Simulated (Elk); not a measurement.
TiRh: computed DOS

```
Ti Rh
1.0
     3.11520    0.00000    0.00000
     0.00000    3.11520    0.00000
     0.00000    0.00000    3.11520
Ti Rh
1 1
Cartesian
  1.5576 1.5576 1.5576
  0.0000 0.0000 0.0000
```

Conventional cell: a = 3.115 Å, b = 3.115 Å, c = 3.115 Å, α = 90.00°, β = 90.00°, γ = 90.00°. Ti (atom 1) has 8 Rh at 2.70 Å as nearest neighbours. Around Rh (atom 2) lie 8 Ti at 2.70 Å.

Structure from Materials Project entry mp-11563 (possibly hypothetical), not relaxed further.

Spin polarisation is left out, and whether a magnetic state lies lower isn't shown here.

All numbers below come from Elk 11.2.3 with local patches, DFT, PBE, all-electron APW+lo, Dirac cores, scalar-relativistic bands.

Sampling and basis: a Γ-centred 11×11×11 k mesh, Fermi–Dirac smearing of 0.0272 eV, R·Kmax = 8 on the mean sphere radius, lmax = 10, no spin polarisation; no run of a second program bears this one out, and levels, gaps and moments can depend on Elk's basis and start.

States per eV and cell, averaged over 0.4 eV, from -5.9 to 3.9 eV, with energies (bin centres) from the Fermi level; empty bins are left out. The partial columns, the largest 3 alone, are parts inside the muffin-tin spheres by angular momentum, or the part between the spheres (interstitial), summed over atoms of an element.

```tsv
E (eV)	total	Rh d	Ti d	interstitial
-5.8	0.31	0.02	0.00	0.16
-5.4	0.55	0.10	0.02	0.26
-5.0	1.78	0.68	0.14	0.64
-4.7	3.09	1.50	0.28	0.96
-4.3	3.20	1.77	0.31	0.87
-3.9	3.39	2.05	0.33	0.80
-3.5	3.78	2.43	0.46	0.74
-3.1	3.37	2.25	0.40	0.59
-2.7	3.79	2.59	0.38	0.63
-2.3	3.03	1.96	0.31	0.55
-2.0	2.07	1.12	0.27	0.46
-1.6	1.15	0.34	0.26	0.36
-1.2	0.65	0.19	0.14	0.21
-0.8	0.50	0.15	0.15	0.14
-0.4	1.04	0.40	0.39	0.18
0.0	2.77	0.96	1.19	0.44
0.4	4.22	1.09	2.22	0.67
0.7	4.46	0.92	2.63	0.68
1.1	3.35	0.58	2.13	0.48
1.5	1.85	0.25	1.33	0.21
1.9	2.89	0.38	2.23	0.24
2.3	2.98	0.42	2.29	0.22
2.7	0.92	0.17	0.62	0.09
3.1	0.70	0.09	0.42	0.11
3.4	0.85	0.09	0.49	0.16
3.8	0.75	0.09	0.38	0.16
```

Q: Which of the resolved shells contributes most within 0.3 eV of the Fermi level?

A: Ti d, with 46 % of all states there; Rh d follows with 32 %.

Q: Where is the centre of the filled Rh d states between -15 eV and the top of the filled states?

A: -3.17 eV from the Fermi level.

Run time: the Elk run behind this (2 atoms in its input) took 84 s (wall time) on one thread of Arm Neoverse N1. Command: `OMP_NUM_THREADS=1 elk`. The host was shared, so the time is rough.
